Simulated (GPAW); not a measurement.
Wanted: an ASE script for a GPAW 26.7.0 run.

```
Task                : single point
Functional          : PBE
Potentials or basis : GPAW PAW data sets (gpaw-data 1.2.1)
Cutoff              : 450 eV
Basis               : pw
k mesh              : 7 × 7 × 7
Occupations         : fermi-dirac, width 0.01 eV
Spin                : no spin polarisation
Maxiter             : 150
```

The structure of AlAs lies in POSCAR:

```
AlAs
1.0
    0.0000000000      2.8304000000      2.8304000000
    2.8304000000      0.0000000000      2.8304000000
    2.8304000000      2.8304000000      0.0000000000
As Al
1 1
Direct
    0.7500000000      0.7500000000      0.7500000000
    0.0000000000      0.0000000000      0.0000000000
```

The input as run:

run.py

```python
from ase.dft.bandgap import bandgap
from ase.io import read, write
from ase.units import GPa
from gpaw import GPAW, PW

atoms = read('POSCAR')

calc = GPAW(mode=PW(450),
            xc='PBE',
            kpts={'size': (7, 7, 7), 'gamma': True},
            occupations={'name': 'fermi-dirac', 'width': 0.01},
            nbands=11,
            convergence={'density': 1e-05, 'energy': 1e-05},
            maxiter=150,
            txt='gpaw.txt')
atoms.calc = calc
energy = atoms.get_potential_energy()
forces = atoms.get_forces()
stress = atoms.get_stress()
calc.write('gs.gpw')
write('result.traj', atoms)
print(f'Energy: {energy:.6f} eV')
print('Forces (eV/A):')
print(forces.round(4))
print('Stress (GPa):', (stress / GPa).round(3))
print('Fermi level:', round(calc.get_fermi_level(), 4), 'eV')
print(f'Gap: {bandgap(calc)[0]:.4f} eV, direct: {bandgap(calc, direct=True)[0]:.4f} eV')
```

Potentials or basis: GPAW PAW data sets (gpaw-data 1.2.1), pw.

Command:

```bash
$ OMP_NUM_THREADS=1 python run.py
```

It gave:

The pressure is 2.9 GPa. The band gap on the k mesh is 1.54 eV, indirect (least direct gap 2.06 eV).

Caveat: the cutoff is short for stress and forces, so pressures can be off by a GPa or more; an odd mesh through Γ misses points on the zone boundary, where band edges often lie.

It took 4 s on 1 thread of Arm Neoverse V2 (shared host), peak memory 0.13 GiB.
